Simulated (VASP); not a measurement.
# Ti2O (P-3m1) in VASP: a series of runs, part 2 of 3

VASP 6.6.1.

### 4 Single point, PBE

INCAR reads:

```
SYSTEM = Ti2O
ADDGRID = .False.
ALGO = Normal
EDIFF = 1E-6
ENCUT = 800
GGA = PE
ISIF = 2
ISMEAR = 0
LASPH = .True.
LCHARG = .False.
LREAL = .False.
LWAVE = .False.
NELM = 100
PREC = Accurate
SIGMA = 0.05
```

KPOINTS reads:

```
k-points
0
Gamma
  9 9 5
  0 0 0
```

POSCAR reads:

```
Ti2O
1.0
    2.9194000000      0.0000000000      0.0000000000
   -1.4597000000      2.5282745638      0.0000000000
    0.0000000000      0.0000000000      4.7130000000
Ti O
2 1
Direct
    0.3122740000      0.6520910000      0.7058380000
    0.6844540000      0.3305170000      0.2873400000
   -0.0178690000     -0.0046390000      0.0063140000
```

Potentials or basis: VASP PAW PBE potentials, release 64 (Ti_sv, O_h).

Launch:

```
$ cat potpaw_PBE.64/Ti_sv/POTCAR potpaw_PBE.64/O_h/POTCAR > POTCAR
$ mpirun -np 1 vasp_std > vasp.out
```

OUTCAR:

```text
SYSTEM = Ti2O
   EDIFF = 1E-6
   ENCUT = 800
   GGA = PE
   ISIF = 2
   ISMEAR = 0
   LASPH = .True.
   LREAL = .False.
   NELM = 100
   PREC = Accurate

 Found    203 irreducible k-points:

 Following reciprocal coordinates:
            Coordinates               Weight
  0.000000  0.000000  0.000000      1.000000
  0.111111  0.000000  0.000000      2.000000
  0.000000  0.111111  0.000000      2.000000
 -0.111111  0.111111  0.000000      2.000000
  0.222222 -0.000000  0.000000      2.000000
  0.000000  0.222222  0.000000      2.000000
   k-points           NKPTS =    203   k-points in BZ     NKDIM =    203   number of bands    NBANDS=     19
   number of dos      NEDOS =    301   number of ions     NIONS =      3
   total plane-waves  NPLWV =  37632
   dimension x,y,z NGX =    28 NGY =   28 NGZ =   48
   dimension x,y,z NGXF=    56 NGYF=   56 NGZF=   96
   ions per type =               2   1
   NGX,Y,Z   is equivalent  to a cutoff of  15.94, 15.94, 16.93 a.u.
   NGXF,Y,Z  is equivalent  to a cutoff of  31.89, 31.89, 33.86 a.u.
 SYSTEM =  Ti2O
   PREC   = accura    normal or accurate (medium, high low for compatibility)
   ISTART =      0    job   : 0-new  1-cont  2-samecut
   ICHARG =      2    charge: 1-file 2-atom 10-const
   ISPIN  =      1    spin polarized calculation?
   LNONCOLLINEAR =      F non collinear calculations
[... 49 lines left out ...]
  free energy    TOTEN  =       -25.68889320 eV

  energy without entropy =      -25.68749865  energy(sigma->0) =      -25.68819592

 E-fermi :  10.7081     XC(G=0): -12.5044

 val. band max:       10.7072470712   @ k =   0.0000   0.1111   0.0000
 cond. band min:      10.7181791711   @ k =   0.0000   0.0000   0.4000
 fundamental gap:      0.0109320999
 Fermi energy:        10.7080702779

 k-point     1 :       0.0000    0.0000    0.0000
  band No.  band energies     occupation
      1     -46.5493      2.00000
      2     -46.3117      2.00000
      3     -23.3033      2.00000
      4     -22.5093      2.00000
      5     -22.4634      2.00000
      6     -22.3491      2.00000
[... 109 lines left out ...]
      6     -22.5415      2.00000
[... 11 lines left out ...]
     18      12.1486      0.00000
     19      12.3653      0.00000

 [... further k-points ...]
[... 5 lines left out ...]
  --------------------------------------------------------------------------------------
  -------------------------------------------------------------------------------------
  Total        1.8198227      1.5621012      4.2868013      0.2002984      0.1044113      0.0228626
  in kB       83.8155078     71.9456369    197.4370524      9.2251341      4.8088676      1.0529841
  external PRESSURE =     117.7327323 kB  Pullay stress =       0.0000000 kB

 VOLUME and BASIS-vectors are now :
 -----------------------------------------------------------------------------
  energy-cutoff  :      800.00
  volume of cell :       34.79
      direct lattice vectors                 reciprocal lattice vectors
     2.919400000  0.000000000  0.000000000     0.342536138  0.197763331  0.000000000
    -1.459700000  2.528274564  0.000000000     0.000000000  0.395526662  0.000000000
     0.000000000  0.000000000  4.713000000     0.000000000  0.000000000  0.212179079

 POSITION                                       TOTAL-FORCE (eV/Angst)
 -----------------------------------------------------------------------------------
     -0.04020      1.64867      3.32661         0.173689      0.160122      2.851375
      1.51574      0.83564      1.35423        -0.543102     -0.052124     -2.270109
      1.41430      2.51655      0.02976         0.369413     -0.107998     -0.581266
 -----------------------------------------------------------------------------------
    total drift:                               -0.000566      0.001002      0.000613

  FREE ENERGIE OF THE ION-ELECTRON SYSTEM (eV)
  ---------------------------------------------------
  free  energy   TOTEN  =       -25.6888932003 eV

  energy  without entropy=      -25.6874986470  energy(sigma->0) =      -25.68819592
```

OSZICAR:

```text
N       E                     dE             d eps       ncg     rms          rms(c)
DAV:   1     0.403157705746E+03    0.40316E+03   -0.20360E+04  7714   0.266E+03
DAV:   2     0.402954992948E+02   -0.36286E+03   -0.35523E+03  7768   0.624E+02
DAV:   3    -0.259722868658E+02   -0.66268E+02   -0.64333E+02 14134   0.187E+02
DAV:   4    -0.293885460137E+02   -0.34163E+01   -0.33951E+01  9755   0.498E+01
DAV:   5    -0.295827000872E+02   -0.19415E+00   -0.19380E+00 12392   0.944E+00    0.176E+01
DAV:   6    -0.258990060350E+02    0.36837E+01   -0.22808E+01 10154   0.485E+01    0.640E+00
DAV:   7    -0.256930542458E+02    0.20595E+00   -0.26135E+00 12059   0.151E+01    0.329E+00
DAV:   8    -0.257346238162E+02   -0.41570E-01   -0.72081E-01 12142   0.138E+01    0.234E+00
DAV:   9    -0.256834828717E+02    0.51141E-01   -0.44228E-01 10831   0.917E+00    0.109E+00
DAV:  10    -0.256876574709E+02   -0.41746E-02   -0.62568E-02 12353   0.382E+00    0.242E-01
DAV:  11    -0.256887878706E+02   -0.11304E-02   -0.76416E-03 10263   0.102E+00    0.986E-02
DAV:  12    -0.256888957099E+02   -0.10784E-03   -0.11896E-03 12506   0.449E-01    0.524E-02
DAV:  13    -0.256888971638E+02   -0.14539E-05   -0.17162E-04 10617   0.145E-01    0.197E-02
DAV:  14    -0.256888953557E+02    0.18081E-05   -0.29191E-05 12044   0.734E-02    0.625E-03
DAV:  15    -0.256888932464E+02    0.21093E-05   -0.48359E-06  8957   0.325E-02    0.210E-03
DAV:  16    -0.256888932003E+02    0.46147E-07   -0.46702E-07  5453   0.829E-03
   1 F= -.25688893E+02 E0= -.25688196E+02  d E =-.139455E-02
```

Wall time 2.1 min (1 thread of Intel Xeon Platinum 8559C (Emerald Rapids), shared host); peak memory 0.36 GiB.

These settings aren't checked as converged: the numbers below hold their error.

Results:

```yaml
Free_energy: -25.6889 eV
Largest_force: 2.861 eV/Å
Band_gap_on_the_k_mesh: none (metal or under the smearing width)
```

Caveat: the cutoff is under 1.25 times the usual one of these potentials, so pressure, stress and relaxed cells hold a basis-set (Pulay) error; semilocal functionals often make such compounds metallic where correlation or magnetic order opens a gap, which also shifts bond lengths.

### 5 Single point, PBE

Changes to INCAR since step 4:

```diff
@@ -4,3 +4,3 @@
 EDIFF = 1E-6
-ENCUT = 800
+ENCUT = 1100
 GGA = PE
```

KPOINTS reads:

```
k-points
0
Gamma
  8 8 4
  0 0 0
```

POSCAR reads:

```
Ti2O
1.0
    2.9194000000      0.0000000000      0.0000000000
   -1.4597000000      2.5282745638      0.0000000000
    0.0000000000      0.0000000000      4.7130000000
Ti O
2 1
Direct
    0.3333333333      0.6666666667      0.7212600000
    0.6666666667      0.3333333333      0.2787400000
    0.0000000000      0.0000000000      0.0000000000
```

Potentials or basis: VASP PAW PBE potentials, release 64 (Ti_sv, O_h).

Launch:

```
$ cat potpaw_PBE.64/Ti_sv/POTCAR potpaw_PBE.64/O_h/POTCAR > POTCAR
$ mpirun -np 1 vasp_std > vasp.out
```

OUTCAR:

```text
SYSTEM = Ti2O
   EDIFF = 1E-6
   ENCUT = 1100
   GGA = PE
   ISIF = 2
   ISMEAR = 0
   LASPH = .True.
   LREAL = .False.
   NELM = 100
   PREC = Accurate

 Found     35 irreducible k-points:

 Following reciprocal coordinates:
            Coordinates               Weight
  0.000000  0.000000  0.000000      1.000000
  0.125000  0.000000  0.000000      6.000000
  0.250000  0.000000  0.000000      6.000000
  0.375000  0.000000  0.000000      6.000000
  0.500000  0.000000  0.000000      3.000000
  0.125000  0.125000  0.000000      6.000000
   k-points           NKPTS =     35   k-points in BZ     NKDIM =     35   number of bands    NBANDS=     19
   number of dos      NEDOS =    301   number of ions     NIONS =      3
   total plane-waves  NPLWV =  55296
   dimension x,y,z NGX =    32 NGY =   32 NGZ =   54
   dimension x,y,z NGXF=    64 NGYF=   64 NGZF=  108
   ions per type =               2   1
   NGX,Y,Z   is equivalent  to a cutoff of  18.22, 18.22, 19.05 a.u.
   NGXF,Y,Z  is equivalent  to a cutoff of  36.44, 36.44, 38.10 a.u.
 SYSTEM =  Ti2O
   PREC   = accura    normal or accurate (medium, high low for compatibility)
   ISTART =      0    job   : 0-new  1-cont  2-samecut
   ICHARG =      2    charge: 1-file 2-atom 10-const
   ISPIN  =      1    spin polarized calculation?
   LNONCOLLINEAR =      F non collinear calculations
   LSORBIT =      F    spin-orbit coupling
   LASPH  =      T    aspherical Exc in radial PAW
   ENCUT  = 1100.0 eV  80.85 Ry    8.99 a.u.   7.89  7.89 12.75*2*pi/ulx,y,z
   NELM   =    100;   NELMIN=  2; NELMDL= -5     # of ELM steps
   EDIFF  = 0.1E-05   stopping-criterion for ELM
[... 12 lines left out ...]
   EMIN   =  10.00;   EMAX   =-10.00  energy-range for DOS
   EFERMI =   0.00;   METHOD = LEGACY
   ISMEAR =     0;   SIGMA  =   0.05  broadening in eV -4-tet -1-fermi 0-gaus
   EFERMI_NEDOS =   21; number of points for ismear=-14 and -15
   IALGO  =     38    algorithm
[... 12 lines left out ...]
   LRPA    =     F    only Hartree local field effects (RPA)
 non-spin polarized calculation
 Gauss-broadening in eV      SIGMA  =   0.05
  energy-cutoff  :     1100.00
  volume of cell :       34.79
 maximum number of plane-waves:      2902
   NGX = 15   NGY = 15   NGZ = 25

 number of electron      29.9999997 magnetization

 Free energy of the ion-electron system (eV)
  ---------------------------------------------------
  ext. energy  EPLUGINS =         0.00000000
  ---------------------------------------------------
  free energy    TOTEN  =       -25.92937603 eV

  energy without entropy =      -25.92762283  energy(sigma->0) =      -25.92849943

 E-fermi :  10.7115     XC(G=0): -12.5217

 val. band max:       10.7012643843   @ k =   0.3750   0.1250   0.5000
 cond. band min:      10.7584692140   @ k =   0.0000   0.0000   0.5000
 fundamental gap:      0.0572048297
 Fermi energy:        10.7115180876

 k-point     1 :       0.0000    0.0000    0.0000
  band No.  band energies     occupation
      1     -46.5071      2.00000
      2     -46.3266      2.00000
      3     -23.2328      2.00000
      4     -22.4597      2.00000
      5     -22.4597      2.00000
      6     -22.3472      2.00000
[... 11 lines left out ...]
     18      11.5963      0.00000
     19      11.5963      0.00000

 k-point     2 :       0.1250    0.0000    0.0000
  band No.  band energies     occupation
      1     -46.4890      2.00000
      2     -46.3207      2.00000
      3     -23.1854      2.00000
      4     -22.5606      2.00000
      5     -22.4879      2.00000
      6     -22.4233      2.00000
[... 11 lines left out ...]
     18      11.6734      0.00000
     19      11.9449      0.00000

 k-point     3 :       0.2500    0.0000    0.0000
  band No.  band energies     occupation
      1     -46.4430      2.00000
      2     -46.3087      2.00000
      3     -23.0646      2.00000
      4     -22.7759      2.00000
      5     -22.6140      2.00000
      6     -22.5510      2.00000
[... 11 lines left out ...]
     18      12.3460      0.00000
     19      12.4353      0.00000

 k-point     4 :       0.3750    0.0000    0.0000
  band No.  band energies     occupation
      1     -46.3905      2.00000
      2     -46.3028      2.00000
      3     -22.9898      2.00000
      4     -22.9569      2.00000
      5     -22.7330      2.00000
      6     -22.6100      2.00000
[... 11 lines left out ...]
     18      13.1980      0.00000
     19      13.2078      0.00000

 k-point     5 :       0.5000    0.0000    0.0000
  band No.  band energies     occupation
      1     -46.3637      2.00000
      2     -46.3054      2.00000
      3     -23.0773      2.00000
      4     -22.9607      2.00000
      5     -22.6928      2.00000
      6     -22.6335      2.00000
[... 11 lines left out ...]
     18      13.6310      0.00000
     19      13.7477      0.00000

 k-point     6 :       0.1250    0.1250    0.0000
  band No.  band energies     occupation
      1     -46.4570      2.00000
      2     -46.3118      2.00000
      3     -23.1006      2.00000
      4     -22.6815      2.00000
      5     -22.6296      2.00000
      6     -22.4792      2.00000
[... 11 lines left out ...]
     18      12.1042      0.00000
     19      12.3358      0.00000

 [... further k-points ...]
[... 5 lines left out ...]
  --------------------------------------------------------------------------------------
  -------------------------------------------------------------------------------------
  Total        2.2526066      2.2526066      3.4504152     -0.0000000      0.0000000     -0.0000000
  in kB      103.7482206    103.7482206    158.9156490     -0.0000000      0.0000000     -0.0000000
  external PRESSURE =     122.1373634 kB  Pullay stress =       0.0000000 kB

 VOLUME and BASIS-vectors are now :
 -----------------------------------------------------------------------------
  energy-cutoff  :     1100.00
  volume of cell :       34.79
      direct lattice vectors                 reciprocal lattice vectors
     2.919400000  0.000000000  0.000000000     0.342536138  0.197763331  0.000000000
    -1.459700000  2.528274564  0.000000000     0.000000000  0.395526662  0.000000000
     0.000000000  0.000000000  4.713000000     0.000000000  0.000000000  0.212179079

 POSITION                                       TOTAL-FORCE (eV/Angst)
 -----------------------------------------------------------------------------------
     -0.00000      1.68552      3.39930         0.000000      0.000000      1.075970
      1.45970      0.84276      1.31370        -0.000000     -0.000000     -1.075970
      0.00000      0.00000      0.00000         0.000000      0.000000      0.000000
 -----------------------------------------------------------------------------------
    total drift:                                0.000000     -0.000000      0.000000

  FREE ENERGIE OF THE ION-ELECTRON SYSTEM (eV)
  ---------------------------------------------------
  free  energy   TOTEN  =       -25.9293760343 eV

  energy  without entropy=      -25.9276228273  energy(sigma->0) =      -25.92849943
```

OSZICAR:

```text
N       E                     dE             d eps       ncg     rms          rms(c)
DAV:   1     0.436734167912E+03    0.43673E+03   -0.24420E+04  1330   0.332E+03
DAV:   2     0.449344271477E+02   -0.39180E+03   -0.38380E+03  1336   0.697E+02
DAV:   3    -0.258501815091E+02   -0.70785E+02   -0.68359E+02  2443   0.201E+02
DAV:   4    -0.297880411922E+02   -0.39379E+01   -0.39107E+01  1737   0.557E+01
DAV:   5    -0.299995056508E+02   -0.21146E+00   -0.21120E+00  2151   0.101E+01    0.177E+01
DAV:   6    -0.261114863482E+02    0.38880E+01   -0.23982E+01  1739   0.506E+01    0.625E+00
DAV:   7    -0.259257268751E+02    0.18576E+00   -0.24542E+00  2060   0.124E+01    0.317E+00
DAV:   8    -0.259223399160E+02    0.33870E-02   -0.19771E-01  1852   0.451E+00    0.115E+00
DAV:   9    -0.259281343784E+02   -0.57945E-02   -0.46940E-02  2103   0.221E+00    0.402E-01
DAV:  10    -0.259293879491E+02   -0.12536E-02   -0.93169E-03  1878   0.933E-01    0.815E-02
DAV:  11    -0.259293926323E+02   -0.46832E-05   -0.80452E-04  1938   0.429E-01    0.411E-02
DAV:  12    -0.259293801114E+02    0.12521E-04   -0.16029E-04  1844   0.149E-01    0.120E-02
DAV:  13    -0.259293767129E+02    0.33985E-05   -0.12284E-05  2043   0.491E-02    0.556E-03
DAV:  14    -0.259293760343E+02    0.67862E-06   -0.26659E-06  1413   0.161E-02
   1 F= -.25929376E+02 E0= -.25928499E+02  d E =-.175321E-02
```

It took 30 s on 1 thread of Intel Xeon Platinum 8559C (Emerald Rapids), shared host; peak memory 0.26 GiB.

The run converged, but some of its settings lie outside the range that counts as converged, so its numbers aren't taken as properties of the crystal.

What came out:

* Free energy: -25.9294 eV
* Pressure: 12.2 GPa
* Largest force: 1.076 eV/Å
* Band gap on the k mesh: none (metal or under the smearing width)

Caveat: semilocal functionals often make such compounds metallic where correlation or magnetic order opens a gap, which also shifts bond lengths; forces of over 1 eV/Å show positions far from the minimum, so gaps and moduli don't describe the material at rest.

(Part 2 of 3 ends here.)
